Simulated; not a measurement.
**K3NaS2O8: which input changes reach the field gradients?**

Cell: a structure deposited in the COD, atoms as given.

Space group P-3m1 (No. 164); a = 5.6801, c = 7.3090 Å, γ = 120.00°.

| site | Wyckoff | site symmetry | x | y | z |
| --- | --- | --- | --- | --- | --- |
| K1 | 1a | -3m. | 0.0000 | 0.0000 | 0.0000 |
| K2 | 2d | 3m. | 0.6667 | 0.3333 | 0.6831 |
| Na | 1b | -3m. | 0.0000 | 0.0000 | 0.5000 |
| S | 2d | 3m. | 0.6667 | 0.3333 | 0.2338 |
| O7 | 2d | 3m. | 0.6667 | 0.3333 | 0.0316 |
| O9 | 6i | .m. | 0.8073 | 0.1927 | 0.3018 |

One atom of each set is listed.

Reference run. Level of theory: DFT, PBE, plane waves and PAW, scalar-relativistic, 420 eV cutoff, Γ-centred 5×5×4 k-points, Fermi–Dirac smearing 0.02 eV.

It gives V_zz (10²¹ V/m²) O7 13.13 (η 0.00), K1 -0.81 (η 0.00), S -0.81 (η 0.00), among others. Each of these runs changes the input as listed (caps on SCF iterations aside):

A. basis.ecutwfc: not typed → 250 eV; kpoints.mp_grid.grid: [5, 5, 4] → [4, 4, 3]; hamiltonian.pseudopotentials: {kind: paw} → {kind: paw, source: jth}
B. basis.ecutwfc: not typed → 40.4 Ry; basis.ecutrho_ratio: not typed → 12

(1) How does each run end, and how far do the gradients move?

Answers

(1) 

```tsv
run	O7 V_zz (η)	K1 V_zz (η)	S V_zz (η)	largest change of a gradient tensor, all atoms	note
A	11.79 (0.00)	-0.63 (0.00)	-1.00 (0.00)	1.34	converged; another set of PAW files; cutoff below the recommended one; mesh coarser than the reference's
B	13.15 (0.00)	-0.81 (0.00)	-0.81 (0.00)	0.02	converged
```

Run A moves them most, on O7 (V_zz from 13.13 to 11.79); against its own size the tensor moves most on S among sites above 0.3 (by 0.20, V_zz from -0.81 to -1.00).

Run A changes basis.ecutwfc, kpoints.mp_grid.grid, hamiltonian.pseudopotentials together, so the table can't tell their shares apart.

Run B changes basis.ecutwfc, basis.ecutrho_ratio together, so the table can't tell their shares apart.

On the reference run: The calculated pressure of 6 GPa (PBE) comes partly from the unrelaxed atoms: it is 2.0 GPa once they are relaxed in the same cell. The largest force is 2.0 eV/Å, so the atoms aren't at the calculated equilibrium and relaxing them would move these values.

Timing: 4 timed runs behind this (inputs of 14 atoms) took 5.8 to 61 s of wall time each, on one thread of Intel Xeon Platinum 8259CL (Skylake/Cascade Lake). Launch command: `dft run input.yaml --threads 1 --pin off --max-ram 2560MiB --backend cpu --events-out ev --progress --plain --runs-dir out`. The hosts were shared, and the program was a development build.
